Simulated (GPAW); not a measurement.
Runs of GPAW 26.7.0 on Ru. The structure is hexagonal, space group P6_3/mmc (No. 194). Conventional cell: a = 2.706 Å, b = 2.706 Å, c = 4.282 Å, α = 90.00°, β = 90.00°, γ = 120.00°. Ru (site symmetry -6m2) has 12 Ru at 2.65 to 2.71 Å as nearest neighbours. 

```tsv
task	level	potentials or basis	cell	smearing	optimizer	fmax	max steps	convergence	band path	gap on the mesh (eV)	pressure (GPa)	relaxed volume (Å³/atom)
relaxation of cell and atoms	PBEsol+D3(BJ)	PAW data sets generated in the run's folder for this functional, pw	relaxed	fermi-dirac 0.05 eV	BFGS	0.02 eV/Å	100	density=1e-05 forces=0.0001	-	none	0.0	13.01
band structure	r2SCAN	GPAW PAW data sets (gpaw-data 1.2.1), pw	as given	fermi-dirac 0.05 eV	-	-	-	-	GMKGALHA,LM,KH	-	-0.3	-
relaxation of cell and atoms	BLYP	PAW data sets generated in the run's folder for this functional, pw	relaxed	fermi-dirac 0.05 eV	BFGS	0.02 eV/Å	60	density=1e-05 forces=0.0001	-	none	-0.1	14.35
single point	PBE	GPAW PAW data sets (gpaw-data 1.2.1), pw	as given	gaussian 0.012 eV	-	-	-	-	-	none	(a)	-
relaxation of cell and atoms	PBE+D4	GPAW PAW data sets (gpaw-data 1.2.1), pw	relaxed to 1 GPa	fermi-dirac 0.05 eV	FIRE	0.01 eV/Å	40	density=1e-05 forces=0.0001	-	none	1.0	-
```

Alike in all rows: no spin polarisation; k mesh 11 × 11 × 6; cutoff (eV) 600.

Question: Estimate the missing entries.

Answer: (a) 3.6.

Caveats: the real-space grid changes only in steps as the cell moves (some runs); pairwise dispersion overbinds metals, which lowers pressure and volume (some runs); the PAW data sets were made with another functional, which shifts forces and pressure a little (some runs).

A k mesh can miss the band edges, and the runs leave out spin-orbit coupling on Ru.

A gap of «none» marks a metal or a gap under the smearing width.

Wall time of the runs with 2 atoms in the input: PBE single point, 28 s; r2SCAN band structure, 1.8 min; PBEsol+D3(BJ) cell relaxation, 2.1 min; BLYP cell relaxation, 2.3 min; PBE+D4 cell relaxation, 2.4 min. They ran on one thread of Arm Neoverse V2. This isn't a like-for-like benchmark. The hosts were shared, so the times are rough.
